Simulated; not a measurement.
# Scaling over threads: LDA, a 4×3×2 supercell of BaMg2As2 (P-3m1)

The runs below are of the program on an Intel Xeon 6975P-C node (Granite Rapids, 96 cores, 192 hardware threads, 360 GiB), one at a time and with no other job on the machine; times are wall-clock times from launch to exit. Times and memory are rounded to two significant figures, and ratios are formed from the unrounded values. A row is a single run, so small differences between rows aren't established. System services beside the runs took up to 2 cores (rounded up). Precision is the program's default, which can work at lower precision in parts of a run.

Commands are shown without the flags for output files and display.

The PAW files were made with PBE. For this functional the program regenerates the frozen cores at set-up.

```
atoms                                                              : 120
valence electrons                                                  : 1440
cell volume                                                        : 3260 Å³
cutoff                                                             : 300 eV
k mesh                                                             : 2×2×2
k points solved                                                    : 8
symmetry operations used (translations within a supercell counted) : 48
plane waves at Γ                                                   : 38491
dense FFT grid                                                     : 108×80×90
bands at the start                                                 : 840
spin                                                               : none
first density                                                      : atoms corrected by the program's trained network
```

Input used:

```yaml
crystal:
  lattice:
    - [17.971936, 0.000000, 0.000000]
    - [-6.739476, 11.673114, 0.000000]
    - [0.000000, 0.000000, 15.540112]
  atoms:
    - { symbol: Ba, position: [0.000000, 0.000000, 0.000000] }
    - { symbol: Mg, position: [0.166667, 0.111111, 0.188632] }
    - { symbol: Mg, position: [0.083333, 0.222222, 0.311368] }
    # ... 116 more atoms, left out here ...
    - { symbol: As, position: [0.833333, 0.888889, 0.637617] }
kpoints:
  mp_grid: { grid: [2, 2, 2] }
basis: { ecutwfc: 300 }
hamiltonian:
  xc: lda
scf:
  occupations: { method: fermi_dirac, width: 0.02 }
output: { forces: true, stress: true }
```

The typed cutoff is below the 420 eV that the potentials recommend, and the program warns of it.

The log of this input tells: bands 840→834. «bands a→b»: once the levels showed a gap the program dropped high empty bands and went on with b of the a at the start.

Commands:

```bash
dft run input.yaml --threads 4 --backend cpu
dft run input.yaml --threads 48 --backend cpu
dft run input.yaml --threads 96 --backend cpu
```

| threads | wall time | speed-up | efficiency | SCF clock | outside it | CPU time | SCF iterations | peak memory (GiB) | workers pinned | remarks |
| --- | --- | --- | --- | --- | --- | --- | --- | --- | --- | --- |
| 4 | 2.4 min | 1.0 | 100 % | 2.3 min | 2.3 s | 9.1 min | 7 | 27 | no | workers unbound |
| 48 | 22 s | 6.4 | 53 % | 21 s | 1.0 s | 15 min | 7 | 48 | no | workers unbound |

The SCF clock is the program's own. It runs from the start of the first SCF loop to the final result and holds forces, stress, later SCFs and response steps. Outside it lie start-up, exit and the set-up ahead of the first loop, which depends on the cell and the method.

«workers unbound»: the program didn't bind its workers to cores in this run.

Speed-up and efficiency count from the run on 4 threads. What limits the scaling wasn't traced.

Task: What is the wall time on 96 threads?

Result: It took 16 s, a speed-up of 9.0 and an efficiency of 37 %, with 19 min of CPU time. Remarks: workers unbound.
